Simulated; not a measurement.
NMR crystallography of H4BrN: given against relaxed positions

Start: a structure deposited in the COD, atoms as given.

Space group P4/nmm:1 (No. 129); a = 5.8260, c = 4.1360 Å.

| site | Wyckoff | site symmetry | x | y | z |
| --- | --- | --- | --- | --- | --- |
| H | 8i | .m. | 0.0000 | 0.1470 | 0.1470 |
| Br | 2c | 4mm | 0.0000 | 0.5000 | 0.4700 |
| N | 2a | -4m2 | 0.0000 | 0.0000 | 0.0000 |

One atom of each set is listed.

The numbers come from a DFT calculation (PBE, plane waves and PAW, scalar-relativistic, 420 eV cutoff, Γ-centred 5×5×7 k-points, Fermi–Dirac smearing 0.02 eV).

The largest force at the start is 0.28 eV/Å. Relaxing the ions at fixed cell moves them by 0.186 Å at most (atom 9, Br) and 0.077 Å rms.

```
site  moved (Å)  first shell before  first shell after  V_zz before (10²¹ V/m²)  η before
   H      0.013       1 N at 1.05 Å      1 N at 1.04 Å                     2.56      0.00
  Br      0.186       4 H at 2.45 Å      4 H at 2.36 Å                    -1.56      0.00
   N      0.000       4 H at 1.05 Å      4 H at 1.04 Å                    0.065      0.00
```

Q: How do the gradients change?

A: 

```json
{"site": "H", "V_zz after": "2.67", "η after": "0.00", "change of V_zz": "+0.11"}
{"site": "Br", "V_zz after": "-3.83", "η after": "0.00", "change of V_zz": "-2.27"}
{"site": "N", "V_zz after": "-0.063", "η after": "0.00", "change of V_zz": "-0.13"}
```

The largest change of V_zz is on Br, from -1.56 to -3.83. In per cent, |V_zz| changes by +4 on H, +145 on Br (all sites that start above 0.5). V_zz changes sign on N (same axis).

The lattice is static: at room temperature ammonium may turn and average the couplings of its hydrogen.

Run times: of two timed runs behind this (inputs of 12 atoms), the shorter took 7.2 s of wall time and the longer 22 s, on one thread of Arm Neoverse V1. Launch command: `dft run input.yaml --threads 1 --pin off --max-ram 2560MiB --backend cpu --events-out ev --progress --plain --runs-dir out`. The hosts were shared, and the program was a development build.
